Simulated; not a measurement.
CaNi2Ge2:

```
Ge Ni Ca
1.0
    -2.02644    2.02644    4.98853
     2.02644   -2.02644    4.98853
     2.02644    2.02644   -4.98853
Ge Ni Ca
2 2 1
Cartesian
  0.0000 0.0000 6.3057
  0.0000 0.0000 3.6713
  2.0264 0.0000 2.4943
  0.0000 2.0264 2.4943
  0.0000 0.0000 0.0000
```

The cell comes from a database or a generator and needn't be the stable form of this composition.

* Program: an electronic-structure code
* Task: single point
* Functional: PBE
* Potentials or basis: built-in PAW
* Cutoff: 420 eV (not typed: the program's choice for these potentials)
* k mesh: 9 × 9 × 9
* Occupations: fermi-dirac, width 0.05 eV
* Spin: collinear spin, ferromagnetic start
* Starting moments: [0.0, 0.0, 1.0, 1.0, 0.0] μB

On this cell: pressure 3.0 GPa; largest force 0.210 eV/Å; net moment 0.00 μB per cell; band gap on the k mesh none (metal or under the smearing width).

The same run follows on a disturbed copy (atoms moved at random, drawn with an rms of 0.05 Å):

```
Ge Ni Ca
1.0
    -2.02644    2.02644    4.98853
     2.02644   -2.02644    4.98853
     2.02644    2.02644   -4.98853
Ge Ni Ca
2 2 1
Direct
  0.63377 0.64579 0.01964
  0.36261 0.36828 0.99048
  0.24673 0.75360 0.50128
  0.75283 0.24994 0.49717
  0.01435 0.00421 0.01834
```

Problem. What does the disturbed cell give?

Solution. The energy (extrapolated to zero smearing) moves by +8.1 meV/atom; pressure 2.7 GPa; largest force 0.634 eV/Å; net moment 0.00 μB per cell; band gap on the k mesh none (metal or under the smearing width).

Forces on the atoms (eV/Å):
```
Ge  -0.618 -0.134  0.052
Ge   0.241  0.415  0.027
Ni  -0.163  0.213  0.029
Ni   0.511 -0.216 -0.139
Ca   0.030 -0.278  0.031
```

Stress tensor (GPa, compression positive):
```
 2.44 -0.03  1.27
-0.03  3.00  0.79
 1.27  0.79  2.81
```

Caveats: the starting moments weren't kept.

Of two timed runs behind this (PBE single point; inputs of 5 atoms), the shorter took 34 s of wall time and the longer 5.3 min, on 2 threads of Arm Neoverse V1. Launch command: `dft run input.yaml --threads 2 --pin off --max-ram 5120MiB --backend cpu --events-out ev --progress --plain --runs-dir out`. The hosts were shared, so the times are rough. The program was a development build.
